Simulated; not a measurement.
**LiPb: strain energy, fitted**

LiPb, Pm-3m, a = 3.515 Å. The structure is a COD entry; whether it is the stable form wasn't checked. The program: PBEsol, PAW, 420 eV, Γ-centred 14×14×14 mesh on 2 atoms, Gaussian smearing 0.10 eV; no spin polarisation. Series: equal strain along all axes, cell held, atoms fixed by symmetry; x is the strain in per cent. y is the free energy over the unstrained cell, V0 = 21.716 Å³/atom.

| x (%) | y (meV/atom) |
| --- | --- |
| -4.5 | 49.97 |
| -3.0 | 20.71 |
| -1.5 | 4.67 |
| 0.0 | 0.00 |
| 1.5 | 5.17 |
| 3.0 | 18.80 |
| 4.5 | ? |

Q: Fit y = c2 x² + c3 x³ to the other rows, turn c2 into a modulus, and predict the missing energy.

A: Least squares on the rows shown. y = 2.2267 x² − 0.050536 x³. In eV per unit strain² c2 is 22.27; the stiffness is B for this strain (E = 9/2 B V0 ε², shape held): 2 × 22.27 × 160.2 / (9 × 21.716) = 37 GPa. The unstrained cell keeps some stress along the strain, worth a slope of 0.33 meV/atom per %, which the form leaves out. With a term in x⁴ added, the coefficient of x² becomes 2.112, 5 % less, which shows how far this figure hangs on the form. At x = 4.5 the fit asked for gives 40.49 meV/atom. The run gave 39.65 meV/atom, so the fit is 0.84 meV/atom too high, within twice the rms miss on the fitted rows (0.43 meV/atom).

Spin–orbit coupling is left out, which can shift energies with elements as heavy as these.

Timing: 7 of the runs behind this (PBEsol single point; inputs of 2 atoms) took 3.8 to 5.4 s of wall time each (median 5.1 s), on one thread of Arm Neoverse V1. Launch command: `dft run input.yaml --threads 1 --pin off --max-ram 2560MiB --backend cpu --events-out ev --progress --plain --runs-dir out`. The hosts were shared with other jobs. The program was a development build.
